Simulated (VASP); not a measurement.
MgF2:

```xyz
6
Lattice="5.2293 -1.9694 0.0000 5.2293 1.9694 0.0000 -4.2434 0.0000 5.2669" Properties=species:S:1:pos:R:3 pbc="T T T"
Mg    8.7245    0.0000    0.7946
Mg   -2.5093    0.0000    4.4723
F     2.9837    0.0000    4.7189
F    -2.1217    0.0000    2.6335
F     3.2315    0.0000    0.5480
F     0.0000    0.0000    0.0000
```

The cell comes from a database or a generator and needn't be the stable form of this composition.

```yaml
Program: VASP 6.6.1
Task: relaxation of cell and atoms
Functional: LDA
Potentials_or_basis: VASP PAW LDA potentials, release 64 (Mg, F)
Cutoff: 600 eV
k_mesh: 6 × 6 × 4
Occupations: gaussian, width 0.02 eV
Spin: no spin polarisation
```

At the start: pressure -4.9 GPa; volume 18.08 Å³/atom.

**Question.** Where does the relaxation end?

**Answer.** Over 24 steps the energy falls by 29.0 meV/atom and the volume is 17.07 Å³/atom (-5.6 %); space group C2/m (No. 12, to 0.05 Å).

Step by step:
```
step  energy change (eV)  largest force (eV/Å)  pressure (GPa)  volume (Å³)
   1              0.0000                0.4059           -4.89       108.49
   2             -0.1578                0.0489            0.04       100.05
   3             -0.1578                0.0488            0.04       100.05
   4             -0.1601                0.0364            0.09       100.02
   5             -0.1604                0.0728            0.13       100.00
   6             -0.1620                0.0598            0.09       100.18
   7             -0.1631                0.0945            0.04       100.47
   8             -0.1646                0.0785            0.02       100.68
   9             -0.1671                0.0737           -0.06       101.31
  10             -0.1672                0.0732           -0.07       101.45
  11             -0.1690                0.0609           -0.03       101.58
  12             -0.1713                0.1421            0.04       101.94
  13             -0.1726                0.0702            0.01       102.08
  14             -0.1729                0.0360            0.00       102.18
  15             -0.1730                0.0368           -0.01       102.21
  16             -0.1732                0.0351            0.00       102.22
  17             -0.1736                0.0363            0.03       102.24
  18             -0.1735                0.0955            0.09       102.30
  19             -0.1737                0.0595            0.06       102.27
  20             -0.1739                0.0442            0.04       102.30
  21             -0.1742                0.0123            0.01       102.41
  22             -0.1742                0.0111            0.01       102.42
  23             -0.1742                0.0080            0.01       102.42
  24             -0.1742                0.0024            0.00       102.44
```

Final structure:
```
CELL_PARAMETERS angstrom
5.28827 -1.89362 0.29122
5.28827 1.89362 0.29122
-4.00098 0.00000 4.89444
ATOMIC_POSITIONS crystal
Mg 0.89019 0.89019 0.14159
Mg 0.10981 0.10981 0.85841
F 0.65972 0.65972 0.90668
F 0.00000 0.00000 0.50000
F 0.34028 0.34028 0.09332
F 0.00000 0.00000 0.00000
```

Time and hardware: the LDA cell relaxation behind this (6 atoms in its input) took 19 min (wall time) on one MPI rank of AMD EPYC 9R45 (Zen 5). The command was `mpirun -np 1 vasp_std > vasp.out`. The host was shared, so the time is rough.
